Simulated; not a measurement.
Cu3N:

```
Cu N
1.0
     3.80700    0.00000    0.00000
     0.00000    3.80700    0.00000
     0.00000    0.00000    3.80700
Cu N
3 1
Direct
  0.00000 0.00000 0.50000
  0.00000 0.50000 0.00000
  0.50000 0.00000 0.00000
  0.00000 0.00000 0.00000
```

- Program: an electronic-structure code
- Task: relaxation of cell and atoms
- Functional: RPBE
- Dispersion: D3(BJ)
- Potentials or basis: built-in PAW
- Cutoff: 420 eV (not typed: the program's choice for these potentials)
- k mesh: 7 × 7 × 7
- Occupations: fermi-dirac, width 0.05 eV
- Spin: no spin polarisation

At the start: volume 13.79 Å³/atom.

Task: How do energy, volume and symmetry change on relaxing?

Result: It ends after 7 steps and the volume is 12.44 Å³/atom (-9.8 %); space group Pm-3m (No. 221, to 0.05 Å).

The path:
```csv
step,energy change (eV),largest force (eV/Å),volume (Å³)
1,0.0000,0.0000,55.18
2,-0.1743,0.0000,52.65
3,-0.2519,0.0000,49.22
4,-0.2543,0.0000,49.80
5,-0.2473,0.0000,49.80
6,-0.2473,0.0000,49.77
7,-0.2473,0.0000,49.77
```

Final structure:
```xyz
4
Lattice="3.6783 0.0000 0.0000 0.0000 3.6783 0.0000 0.0000 0.0000 3.6783" Properties=species:S:1:pos:R:3 pbc="T T T"
Cu    0.0000    0.0000    1.8392
Cu    0.0000    1.8392    0.0000
Cu    1.8392    0.0000    0.0000
N     0.0000    0.0000    0.0000
```

Caveat: the plane-wave basis is chosen anew once the cell has moved, so the energies of steps on either side of that aren't comparable; the PAW data sets come from PBE, with cores solved anew for the run's functional, which leaves a small shift of forces and pressure.

The RPBE+D3(BJ) cell relaxation behind this (4 atoms in its input) took 16 s of wall time on 2 threads of Intel Xeon at 2.5 GHz (Skylake/Cascade Lake), with a peak memory of 0.38 GiB. Command: `dft run input.yaml --threads 2 --pin off --max-ram 5632MiB --backend cpu --events-out ev --progress --plain --runs-dir out`. The host was shared, so the time is rough. The program was a development build.
